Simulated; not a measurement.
# SnP: a closer look at a trial structure

This session takes a relaxed cell of SnP and sets out to compute bands, density of states and charges, tighten the relaxation, test it by its phonons and get its elastic tensor.

Computed with an electronic-structure code (DFT PBE, scalar-relativistic, plane waves, PAW, unless a step's input says otherwise).

1 further run of the same task is left out (it didn't finish).

### 1 The structure to begin with

The structure is tetragonal, space group I4mm (No. 107). Conventional cell: a = 3.864 Å, b = 3.864 Å, c = 6.112 Å, α = 90.00°, β = 90.00°, γ = 90.00°. Around Sn (site symmetry 4mm) lie 5 P at 2.64 to 2.76 Å. P (site symmetry 4mm) has 5 Sn at 2.64 to 2.76 Å as nearest neighbours.

Coordinates:

```cif
data_structure
_symmetry_space_group_name_H-M 'I4mm'
_symmetry_Int_Tables_number 107
_cell_length_a 3.8638
_cell_length_b 3.8638
_cell_length_c 6.1125
_cell_angle_alpha 90.000
_cell_angle_beta 90.000
_cell_angle_gamma 90.000
_cell_volume 91.25
loop_
_atom_site_label
_atom_site_type_symbol
_atom_site_symmetry_multiplicity
_atom_site_Wyckoff_symbol
_atom_site_fract_x
_atom_site_fract_y
_atom_site_fract_z
_atom_site_occupancy
Sn1 Sn 2 a 0.50000 0.50000 0.49842 1
P1 P 2 a 0.00000 0.00000 0.42958 1
```

At a tolerance of 0.05 Å it has space group I4mm (No. 107); it has 22.81 Å³/atom, an uncorrected energy of -0.03 eV/atom over the elements.

### 2 Bands, states and charges

input.yaml

```yaml
crystal:
  lattice:
    - [-1.9318769034, 1.9318769034, 3.05624671]
    - [1.9318769034, -1.9318769034, 3.05624671]
    - [1.9318769034, 1.9318769034, -3.05624671]
  atoms:
    - { symbol: Sn, position: [-0.0015835642, -0.0015835642, 0.0] }
    - { symbol: P, position: [0.4295835642, 0.4295835642, 0.0] }
basis:
  ecutwfc: 420
kpoints:
  mp_grid: { grid: [20, 20, 20] }
  band_path:
    path:
      - [[0.0, 0.0, 0.0], [0.0, 0.0, 0.5], [0.25, 0.25, 0.25], [0.0, 0.5, 0.0], [0.0, 0.0, 0.0], [0.5, 0.5, -0.5], [0.34989002, 0.65010998, -0.34989002]]
      - [[-0.34989002, 0.34989002, 0.34989002], [0.0, 0.0, 0.0]]
      - [[0.0, 0.0, 0.5], [-0.19978004, 0.19978004, 0.5]]
      - [[0.5, 0.5, -0.19978004], [0.5, 0.5, -0.5]]
    npoints: 14
hamiltonian:
  xc: pbe
scf:
  occupations: { method: gaussian, width: 0.1 }
  n_extra_bands: 6
output:
  forces: true
  stress: true
  eigenvalues: true
  populations: true
  dos: { projected: true, de: 0.02, nscf_kmesh: { grid: [24, 24, 24] } }
  bader: true
  write_density: true
  write_potential: true
  elf: true
  volumetric_format: npy
```

Started as:

```bash
> dft run input.yaml --threads 1 --pin off --max-ram 2560MiB --backend cpu --events-out ev --progress --plain --runs-dir out
```

What it wrote:

```text
Warning: RAYON_NUM_THREADS=1 ignored (pool sized by the plan → 1); use --threads N
scf.n_extra_bands = 6 over 10 filled bands (N_el = 19.0): the run solves 16 bands
Engine: dft, x86_64-unknown-linux-gnu
Pseudopotentials: kind: paw
Pseudopotential: Sn, paw, valence charge 14, recommended cutoff 420 eV (normal), Sn.paw
Pseudopotential: P, paw, valence charge 5, recommended cutoff 420 eV (normal), P.paw
Functional definition: PBE
  parameter kappa = 0.804
  parameter beta = 0.06672455060314922
  exchange = pbe_x(kappa = kappa, mu = beta*pi^2/3)
  correlation = pbe_c(beta = beta)
Crystal: 2 atoms, lattice volume = 45.625 Å³
Basis set: ecut = 420 eV, 919 PW (Γ), exchange–correlation on 60×60×60 points (8 copies of the dense FFT grid, shifted against one another)
Bands: 16, of which v1, the nominal top of the filled ones, is band 10 counted from 1 (9 counted from 0)
Symmetry: 8 space group operations
Space group: I4mm (ITA 107), of the structure as read, at distance tolerance 3.6e-5 Å
k-points: 641 of 8000 (time reversal used)
Non-local potential: Sn, projectors of the file, l = 0: 2, l = 1: 2, l = 2: 2, l = 3: 2
Non-local potential: P, projectors of the file, l = 0: 2, l = 1: 2, l = 2: 2
PAW form: soft (Blöchl's): semilocal exchange-correlation on the pseudo side does not see the compensation charge
PAW one-centre angular grid: Sn, 590 points (default); XC on 64 Gauss nodes
PAW one-centre angular grid: P, 110 points (default); XC on 64 Gauss nodes
Initial density: superposition of atomic densities (neutral atoms: chi_scale 0, normalization atom), corrected by the library's trained network
Initial wavefunctions: pseudopotential atomic-orbital guess
Functional: x = pbe(κ = 0.804, μ = 0.2195149727645171), c = pbe(β = 0.06672455060314922)
SCF iter   1: F=—  HF=-6779.940370 eV  |F-HF|=—  |Δ(HF+E_count)|=         —  Δρ=1.64e-3  dr2=1.19e-3  ethr=1.77e-3  ⟨swp⟩=5.9  Hψ=62659  notcnv=0  defer=23
preconditioner: auto → Kerker (q_TF=auto, 2.358 Å⁻¹)  [metal: Δε(μ)=0.007 eV  Ē_g=19.888 eV  σ=0.100 eV  W_gap=0.04  n_scr=14 (ndim 8)  ℏωp=24.0 eV  f_vac=0.000  D(μ)=0.51/eV (n_scr^D=0)]
SCF iter   2: F=—  HF=-6779.939780 eV  |F-HF|=—  |Δ(HF+E_count)|=   5.90e-4  Δρ=8.74e-4  dr2=3.34e-4  ethr=6.29e-6  ⟨swp⟩=2.4  Hψ=21920  notcnv=0  defer=51
SCF iter   3: F=—  HF=-6779.939749 eV  |F-HF|=—  |Δ(HF+E_count)|=   3.11e-5  Δρ=3.92e-4  dr2=7.09e-5  ethr=1.76e-6  ⟨swp⟩=2.0  Hψ=15062  notcnv=0  defer=51
SCF iter   4: F=—  HF=-6779.939762 eV  |F-HF|=—  |Δ(HF+E_count)|=   1.33e-5  Δρ=1.24e-4  dr2=5.03e-6  ethr=3.73e-7  ⟨swp⟩=2.5  Hψ=13196  notcnv=0  defer=51
SCF iter   5: F=—  HF=-6779.939761 eV  |F-HF|=—  |Δ(HF+E_count)|=   8.96e-7  Δρ=1.89e-5  dr2=1.61e-7  ethr=2.65e-8  ⟨swp⟩=2.0  Hψ=14994  notcnv=0  defer=51
SCF iter   6: F=-6779.939761 eV  HF=-6779.939761 eV  |F-HF|=3.60e-9  |Δ(HF+E_count)|=   8.35e-8  Δρ=5.75e-6  dr2=1.11e-8  ethr=5.26e-10  ⟨swp⟩=14.0  Hψ=78186  notcnv=0
SCF 1 converged in 6 iterations: F = -6779.939761 eV  dr2 = 1.11e-8
NSCF: frozen V_eff on 130 k-points
NSCF: frozen V_eff on 1063 k-points
SCF converged after 6 iterations
Free energy (F): -6779.939761 eV
Harris-Foulkes:  -6779.939761 eV  (|F-HF|=3.60e-9)
Internal energy: -6779.937212 eV  (E = F + TS)
E sigma→0 (E₀):  -6779.938487 eV
Entropy (-TS):   -0.002549 eV (-1.275 meV/atom)
Fermi energy:    9.463416 eV
--- Per-component energies (eV) ---
  E_band       = -83.796490
  E_kinetic    = 255.601217
  E_local      = -1010.470728  (includes V_loc(G=0)·N_el)
  E_nonlocal   = 1.794079
  E_hartree    = 594.644513
  E_xc         = -443.406511
  E_vxc        = -156.055776  (∫ρ·V_xc dr)
  E_paw        = -4706.431344  (= ΣΔE_a)
  E_vpaw       = -363.957359  (= ΣTr[D̂ρ^β])
  E_aug_tail   = 0.000003  (compensation charges beyond the density's cutoff)
  E_ewald      = -1471.668440
  E_smearing   = -0.002549  (= −TS)
  E_closure    = -0.000000  (closes the sum)
  Σ components = -6779.939761   (vs F -6779.939761, Δ=0.00e0)
--- Forces (eV/Å), atoms counted from 1 ---
  atom   1  Sn    -0.00000000    -0.00000000     0.00129246
  atom   2  P      0.00000000     0.00000000    -0.00130991
  max |Σ_I F_I| component: 1.75e-5 eV/Å
--- Stress (GPa, compression-positive) ---
        0.018835       0.000000      -0.000000
        0.000000       0.018835      -0.000000
       -0.000000       0.000000      -0.004877
  P = ⅓ Tr σ = 0.0109 GPa (0.109 kbar)
--- Band table (eV; the first three rows and the last of 641) ---
  k-point 0: bands = ["-12.1003", "-12.0938", "-12.0817", "-12.0732", "-12.0732", "-3.4287", "7.3577", "7.9848", "7.9848", "8.4878", "13.2428", "14.1969", "14.1969", "14.7146", "17.0177", "17.4893"]
  k-point 1: bands = ["-12.0998", "-12.0924", "-12.0825", "-12.0736", "-12.0726", "-3.3843", "6.7395", "7.8968", "8.4078", "8.6854", "13.1845", "14.0242", "14.1825", "14.8803", "16.4983", "17.3406"]
  k-point 2: bands = ["-12.0984", "-12.0884", "-12.0851", "-12.0748", "-12.0709", "-3.2515", "5.9769", "7.6564", "8.1922", "9.6624", "13.0415", "13.6724", "13.7944", "15.2014", "15.9589", "17.4588"]
  k-point 640: bands = ["-12.1324", "-12.1036", "-12.0726", "-12.0445", "-12.0445", "-1.2048", "2.5514", "6.1495", "6.4205", "6.4205", "12.3969", "17.1395", "17.2384", "17.2384", "19.9047", "21.2483"]
--- Löwdin populations: 2 sites ---
  site symbol       q [e]
     0     Sn     13.6352
     1      P      5.2916
  spilling = 0.003853 (of n_electrons = 19.000000)
--- Bader charges: 2 sites ---
  site symbol  charge [e]  shift [e]
     0     Sn      0.8383     0.0006
     1      P     -0.8383     0.0006
  estimated error of the sums over rays = 3.6e-4 e
```

It took 2.4 min on 1 thread of Intel Xeon at 2.70GHz, shared host; peak memory 0.81 GiB.

Per atom:

```tsv
atom	Löwdin electrons	Bader charge (e)	Bader volume (Å³)
Sn1	13.64	+0.84	21.3
P2	5.29	-0.84	24.3
```

From bands.tsv, the levels nearest the Fermi level at the path's corners, in eV from the Fermi level:

```tsv
point	band 7	band 8	band 9	band 10	band 11	band 12	band 13	band 14
Γ	-2.11	-1.48	-1.48	-0.98	3.78	4.73	4.73	5.25
X	-5.79	-5.63	-3.90	-2.75	1.98	6.12	8.45	9.22
P	-6.45	-5.01	-5.01	-0.51	2.55	4.61	4.61	9.99
N	-8.32	-1.89	-0.76	0.69	1.86	2.15	2.81	9.00
Γ	-2.11	-1.48	-1.48	-0.98	3.78	4.73	4.73	5.25
M	-6.91	-3.31	-3.04	-3.04	2.93	7.68	7.78	7.78
S	-7.70	-5.00	-2.15	-0.31	4.28	4.54	5.95	7.13
S0	-7.70	-5.00	-2.15	-0.31	4.28	4.54	5.95	7.13
Γ	-2.11	-1.48	-1.48	-0.98	3.78	4.73	4.73	5.25
X	-5.79	-5.63	-3.90	-2.75	1.98	6.12	8.45	9.22
R	-7.26	-5.08	-4.10	-0.13	3.52	5.15	6.83	7.31
G	-7.26	-5.08	-4.10	-0.13	3.52	5.15	6.83	7.31
M	-6.91	-3.31	-3.04	-3.04	2.93	7.68	7.78	7.78
```

Counts of states by energy window (eV from the Fermi level), total and by projection:

```csv
from,to,total,Sn 5s,Sn 5p,P 3s,P 3p
-8,-7,0.88,0.46,0.05,0.07,0.30
-7,-6,0.65,0.29,0.05,0.11,0.20
-6,-5,0.36,0.09,0.07,0.06,0.14
-5,-4,0.79,0.06,0.28,0.04,0.40
-4,-3,1.09,0.06,0.36,0.04,0.62
-3,-2,1.33,0.05,0.38,0.03,0.85
-2,-1,1.17,0.07,0.27,0.03,0.78
-1,0,0.62,0.12,0.18,0.03,0.28
0,1,0.78,0.17,0.21,0.06,0.31
1,2,0.57,0.06,0.26,0.05,0.15
2,3,1.35,0.04,0.73,0.11,0.25
3,4,1.35,0.06,0.61,0.06,0.33
4,5,1.50,0.05,0.65,0.04,0.37
5,6,1.12,0.02,0.41,0.02,0.28
```

A further 12 or so states lie below the table's range.

The maps below are laid out on this run's own conventional cell (a, b, c = 3.864, 3.864, 6.112 Å).

Density in a lattice plane of the grid's cell (edges 3.86 and 6.11 Å, at 0.000 of the third edge), which holds Sn and P.

Ten even steps from '0' (0.03 e/Å³) to '9' (16.62 e/Å³):
```
6420000000000024
2100000000000001
0000000000000000
0000000000000000
0000000000000000
0000000000000000
0000000000000000
0000000000000000
0000000000000000
0000000000000000
0000000000000000
0000000000000000
0000000000000000
0000000000000000
0000000000000000
0000000000000000
0000000000000000
1100000000000001
6420000000000024
9731000000000137
```
Columns run along the first of these edges and rows up along the second, over one cell in 16 and 20 even steps from the bottom left corner. Atoms in the plane (fractional): Sn at (0.00, 1.00), P at (0.00, 0.43).

ELF in the same plane.

Ten even steps from '0' (0.00) to '9' (0.88):
```
0013332111233310
1233332101233332
4433321000123334
3333210000012333
2221100000001122
2211000000000112
5543210000012345
9887531000135788
8999752101257999
2489863111368984
0048863111368840
0048863101368840
5678752101257876
9998641000146899
9987521000125789
5554320000023455
3333221000122333
1223321000123322
0013322101223310
0002332111233200
```
Columns run along the first of these edges and rows up along the second, over one cell in 16 and 20 even steps from the bottom left corner. Atoms in the plane (fractional): Sn at (0.00, 1.00), P at (0.00, 0.43).

Both are smooth fields of the valence electrons: close to the nuclei they are not physical.

Maxima of ELF outside the ion cores: 0.89 on the P–Sn line, 0.9 Å from P; 0.86 in the shell around P, 0.9 Å from P.

### 3 Changing settings: dr2_threshold 1.0e-05, scf.algorithm direct_min

input.yaml

```yaml
crystal:
  lattice:
    - [-1.9318769034, 1.9318769034, 3.05624671]
    - [1.9318769034, -1.9318769034, 3.05624671]
    - [1.9318769034, 1.9318769034, -3.05624671]
  atoms:
    - { symbol: Sn, position: [-0.0015835642, -0.0015835642, 0.0] }
    - { symbol: P, position: [0.4295835642, 0.4295835642, 0.0] }
basis:
  ecutwfc: 420
kpoints:
  mp_grid: { grid: [20, 20, 20] }
hamiltonian:
  xc: pbe
scf:
  occupations: { method: gaussian, width: 0.1 }
  convergence: { dr2_threshold: 1.0e-05 }
  algorithm: direct_min
output:
  forces: true
  eigenvalues: true
  stress: true
```

Started as:

```bash
> dft run input.yaml --threads 1 --pin off --max-ram 2560MiB --backend cpu --events-out ev --progress --plain --runs-dir out
```

What it wrote, cut to the lines that bear on the results:

```text
Warning: scf.convergence.dr2_threshold = 1e-5 eV is looser than this run's default, which is 1e-7 eV or tighter. The error in the forces grows as the threshold's square root, so leave the key out unless less accurate forces are enough
Warning: output.stress: scf.convergence.dr2_threshold = 1e-5 eV is looser than the 2e-10 eV advised for a printed stress (1e-10 eV for each atom of the cell: 2). What an SCF threshold leaves in a stress goes as its square root, and in the free energy as the threshold itself, and one [...]
Warning: RAYON_NUM_THREADS=1 ignored (pool sized by the plan → 1); use --threads N
[...]
[... 1 set-up line as earlier in the session ...]
[...]
Free energy (F): -6779.939759 eV
[...]
E sigma→0 (E₀):  -6779.938484 eV
Entropy (-TS):   -0.002550 eV (-1.275 meV/atom)
Fermi energy:    9.463331 eV
[...]
--- Forces (eV/Å), atoms counted from 1 ---
  atom   1  Sn    -0.00000000     0.00000000     0.00068570
  atom   2  P      0.00000000    -0.00000000    -0.00113373
[...]
--- Stress (GPa, compression-positive) ---
        0.019578       0.000000      -0.000000
        0.000000       0.019578      -0.000000
       -0.000000      -0.000000      -0.004077
  P = ⅓ Tr σ = 0.0117 GPa (0.117 kbar)
--- Band table (eV; the first three rows and the last of 641) ---
  k-point 0: bands = ["-12.1011", "-12.0946", "-12.0825", "-12.0741", "-12.0741", "-3.4284", "7.3577", "7.9851", "7.9851", "8.4883", "13.2428", "14.1974", "14.1974", "14.7147"]
[...]
```

It took 75 s on 1 thread of Intel Xeon at 2.70GHz, shared host; peak memory 0.93 GiB.

```tsv
run	ending	energy change	pressure (GPa)	gap (eV)	force (eV/Å)	cycles	time
step 2	converged	0	0.0	0.00	0.00	6	2.4 min
variant	converged	0.0 meV/atom	0.0	0.00	0.00	3	75 s
```

The changed convergence setting and solver doesn't alter the result here (within 0.5 meV/atom).

(Part 1 of 3 ends here.)
